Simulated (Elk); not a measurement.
**Compton profiles of Ge (Imma)**

```
CELL_PARAMETERS angstrom
-2.49590 2.65086 1.43695
2.49590 -2.65086 1.43695
2.49590 2.65086 -1.43695
ATOMIC_POSITIONS crystal
Ge 0.18594 0.93594 0.25000
Ge 0.81406 0.06406 0.75000
```

Computed, not measured; unless marked otherwise by LDA, all-electron APW+lo in Elk 11.2.3 with local patches, scalar-relativistic. k mesh 12×12×12, Fermi-Dirac smearing of 0.054 eV, RKmax 7.5. Cell and positions are as listed in the database, not relaxed. This phase needn't be the one found at ambient conditions.

The momentum density of the 28 electrons in bands (cores left out) is summed up to 8 bohr⁻¹ and integrated over planes: J(p) = ∬ ρ(p) d²p⊥, in electrons a cell per bohr⁻¹, impulse approximation, no correlation correction.

(1) What are the directional profiles (Cartesian directions)?

(2) How many electrons have |p| along the first direction under 4 bohr⁻¹?

Results:

(1) 

```tsv
p (bohr⁻¹)	J[x]	J[y]	J[z]
0.00	8.170	8.075	8.184
0.25	7.825	7.758	7.810
0.50	6.756	6.670	6.758
0.75	5.165	5.293	5.126
1.00	2.884	2.864	2.889
1.25	2.697	2.695	2.675
1.50	2.557	2.556	2.575
1.75	2.399	2.416	2.423
2.00	2.230	2.232	2.212
2.25	2.023	1.998	2.004
2.50	1.826	1.816	1.823
2.75	1.634	1.630	1.645
3.00	1.427	1.450	1.457
3.25	1.263	1.279	1.245
3.50	1.101	1.084	1.088
3.75	0.952	0.948	0.954
4.00	0.828	0.823	0.832
```

(2) Twice the area under J[x] is 23.62 (the cutoff trims the planes, and the coarse grid in p adds an error of a per cent or so) of 28; the rest lies at higher momentum, in the tails that orthogonality to the cores and any tightly bound shells give, or beyond the cutoff.

Limits of these numbers: this read-out of Elk was held against a second program or published values on a few crystals only; momentum cutoff trims the tails of tight shells; anisotropy of a metal carries mesh noise.

The Elk run behind this (2 atoms in its input, one SCF iteration) needed 3.4 min of wall time on one thread of Arm Neoverse V2. Command: `OMP_NUM_THREADS=1 elk`. The host was shared with other jobs, which can slow a run.
